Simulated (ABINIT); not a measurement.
The system is MnSe.

```
CELL_PARAMETERS angstrom
0.00000 2.91000 2.91000
2.91000 0.00000 2.91000
2.91000 2.91000 0.00000
ATOMIC_POSITIONS crystal
Se 0.75000 0.75000 0.75000
Mn 0.00000 0.00000 0.00000
```

* Program: ABINIT 10.8.3 (patched build)
* Task: relaxation of cell and atoms
* Functional: LDA
* Potentials or basis: PseudoDojo NC SR LDA v0.4.1 standard
* Cutoff: 1306 eV
* k mesh: 6 × 6 × 6
* Occupations: fermi-dirac, width 0.05 eV
* Spin: collinear spin, ferromagnetic start
* Starting moments: [0.0, 4.0] μB

At the start: pressure -3.4 GPa; volume 24.64 Å³/atom.

Q: Where does the relaxation end?

A: Over 4 steps the energy falls by 21.8 meV/atom and the volume is 22.55 Å³/atom (-8.5 %); space group F-43m (No. 216, to 0.05 Å); moment 4.49 μB per cell.

The path:
```csv
step,energy change (eV),largest force (eV/Å),pressure (GPa),volume (Å³)
1,0.0000,0.0000,-3.42,49.28
2,-0.0103,0.0000,-3.03,48.77
3,-0.0435,0.0000,-0.08,45.18
4,-0.0435,0.0000,0.01,45.10
```

Final structure:
```yaml
crystal:
  lattice:
    - [0.00000, 2.82510, 2.82510]
    - [2.82510, 0.00000, 2.82510]
    - [2.82510, 2.82510, 0.00000]
  atoms:
    - { symbol: Se, position: [0.75000, 0.75000, 0.75000] }
    - { symbol: Mn, position: [0.00000, 0.00000, 0.00000] }
```

Caveat: a cell with one magnetic atom can't hold antiferromagnetic order, which such compounds often take.

The LDA cell relaxation behind this (2 atoms in its input) took 4.1 min (wall time) on 4 MPI ranks of Arm Neoverse V2. The command was `mpirun --bind-to none -np 4 abinit run.abi > log 2>&1`. The host was shared with other jobs.
